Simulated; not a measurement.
The system is CaAs2Pd2.

```xyz
5
Lattice="-2.1549 2.1549 5.1134 2.1549 -2.1549 5.1134 2.1549 2.1549 -5.1134" Properties=species:S:1:pos:R:3 pbc="T T T"
Pd    2.1549    0.0000    2.5567
Pd    0.0000    2.1549    2.5567
As    0.0000    0.0000    6.3432
As    0.0000    0.0000    3.8836
Ca    0.0000    0.0000    0.0000
```

The cell is a database's computed one.

| Property | Result |
| --- | --- |
| Program | unnamed code |
| Task | relaxation of cell and atoms |
| Functional | BLYP |
| Dispersion | D3(BJ) |
| Potentials or basis | built-in PAW |
| Cutoff | 420 eV (not typed: the program's choice for these potentials) |
| k mesh | 9 × 9 × 9 |
| Occupations | fermi-dirac, width 0.05 eV |
| Spin | no spin polarisation |

At the start: volume 19.00 Å³/atom.

Question: Where does the relaxation end?

Answer: It ends after 5 steps and the volume is 18.58 Å³/atom (-2.2 %); space group I4/mmm (No. 139, to 0.05 Å).

The path:
```csv
step,energy change (eV),largest force (eV/Å),volume (Å³)
1,0.0000,0.2177,94.98
2,-0.0160,0.1215,92.85
3,-0.0168,0.0098,92.85
4,-0.0168,0.0016,92.88
5,-0.0164,0.0016,92.88
```

Final structure:
```yaml
crystal:
  lattice:
    - [-2.13479, 2.13479, 5.09499]
    - [2.13479, -2.13479, 5.09499]
    - [2.13479, 2.13479, -5.09499]
  atoms:
    - { symbol: Pd, position: [0.25000, 0.75000, 0.50000] }
    - { symbol: Pd, position: [0.75000, 0.25000, 0.50000] }
    - { symbol: As, position: [0.61809, 0.61809, 0.00000] }
    - { symbol: As, position: [0.38191, 0.38191, 0.00000] }
    - { symbol: Ca, position: [0.00000, 0.00000, 0.00000] }
```

Caveat: the plane-wave basis is chosen anew once the cell has moved, so the energies of steps on either side of that aren't comparable; the PAW data sets come from PBE, with cores solved anew for the run's functional, which leaves a small shift of forces and pressure.

Time and hardware: the BLYP+D3(BJ) cell relaxation behind this (5 atoms in its input) needed 12 s (wall time) on 2 threads of AMD EPYC 9R45 (Zen 5), with a peak memory of 0.64 GiB. Command: `dft run input.yaml --threads 2 --pin off --max-ram 5632MiB --backend cpu --events-out ev --progress --plain --runs-dir out`. The host was shared, so the time is rough. The program was a development build.
